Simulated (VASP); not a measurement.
Input of a VASP 6.6.1 run:

POSCAR

```
K2Se
1.0
    0.0000000000      3.8380000000      3.8380000000
    3.8380000000      0.0000000000      3.8380000000
    3.8380000000      3.8380000000      0.0000000000
Se K
1 2
Direct
    0.0000000000      0.0000000000      0.0000000000
    0.7500000000      0.7500000000      0.7500000000
    0.2500000000      0.2500000000      0.2500000000
```

INCAR.step1

```
  ALGO = Normal
  EDIFF = 1E-5
  ENCUT = 520
  GGA = PE
  ISIF = 2
  ISMEAR = 0
  LASPH = True
  LREAL = False
  LWAVE = True
  NBANDS = 19
  NELM = 100
  PREC = Accurate
  SIGMA = 0.005
```

The input INCAR.step2:

```
  ALGO = Normal
  EDIFF = 1E-6
  ENCUT = 520
  GGA = PE
  HFSCREEN = 0.2079
  ISIF = 2
  ISMEAR = 0
  ISTART = 1
  LASPH = True
  LCHARG = True
  LELF = True
  LHFCALC = True
  LREAL = False
  LVHAR = True
  LWAVE = False
  NBANDS = 19
  NELM = 100
  PREC = Accurate
  PRECFOCK = Normal
  SIGMA = 0.005
```

File KPOINTS:

```
k-points
0
Gamma
  3 3 3
```

Potentials or basis: VASP PAW PBE potentials, release 64 (Se, K_sv).

Run with:

```console
$ cat potpaw_PBE.64/Se/POTCAR potpaw_PBE.64/K_sv/POTCAR > POTCAR
$ cp INCAR.step1 INCAR
$ mpirun -np 1 vasp_std > vasp.out
$ cp INCAR.step2 INCAR
$ mpirun -np 1 vasp_std > vasp.out
```

(1) Estimate the pressure.

(2) Predict the band gap on the k mesh.

## Answers

(1) 0.2 GPa.

(2) 3.02 eV, indirect (least direct gap 3.13 eV).

Caveat: the k mesh is coarse (spacing up to 0.47 Å⁻¹), so the values aren't converged, least of all with exact exchange; the PAW data sets were made with another functional, which shifts forces and pressure a little; an odd mesh through Γ misses points on the zone boundary, where band edges often lie.

The HSE06 single point behind this (3 atoms in its input) needed 2.9 min of wall time on one MPI rank of Intel Xeon 6975P-C (Granite Rapids). The host was shared with other jobs.
